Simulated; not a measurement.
Runs of the program on CaHBr. Symmetry: P4/nmm, No. 129, tetragonal system. Conventional cell: a = 3.858 Å, b = 3.858 Å, c = 7.911 Å, α = 90.00°, β = 90.00°, γ = 90.00°. Around Br (site symmetry 4mm) lie 4 Ca at 3.11 Å and 4 H at 3.25 Å. Ca (site symmetry 4mm) is surrounded by 4 H at 2.22 Å. H (site symmetry -4m2) has 4 Ca at 2.22 Å as nearest neighbours.

```csv
task,level,cutoff (eV),basis error allowed,gap on the mesh (eV),pressure (GPa),largest force (eV/Å)
band structure,r2SCAN,177,0.002 eV/atom,(b),0.7,1.25
band structure,PBEsol,176,0.002 eV/atom,3.68,-0.7,1.14
single point,PBEsol,195,0.001 eV/atom,3.68,-0.7,1.14
band structure,LDA,175,0.002 eV/atom,3.56,(a),1.11
```

Alike in all rows: potentials or basis all-electron LAPW, scalar-relativistic; no spin polarisation; cell as given; k mesh 7 × 7 × 4; smearing fermi-dirac 0.05 eV.

Estimate the missing entries.

(a) -2.6; (b) 4.37.

Caveats: forces of over 1 eV/Å show positions far from the minimum, so gaps and moduli don't describe the material at rest; the mesh misses the band edges, which the band path finds closer together (some runs); an odd mesh through Γ misses points on the zone boundary, where band edges often lie (some runs).

A k mesh can miss the band edges, and the runs leave out spin-orbit coupling on Br.

The runs don't all hold the same shells in valence.

Wall-clock times with 6 atoms in the input: PBEsol single point, 5 s; LDA band structure, 7.7 s; PBEsol band structure, 8.5 s; r2SCAN band structure, 8.7 s. They ran on 4 threads of Intel Xeon 6975P-C (Granite Rapids) or Intel Xeon Platinum 8488C (Sapphire Rapids). Each time covers all that its run computed. The hosts were shared, so the times are rough. The program was a development build.
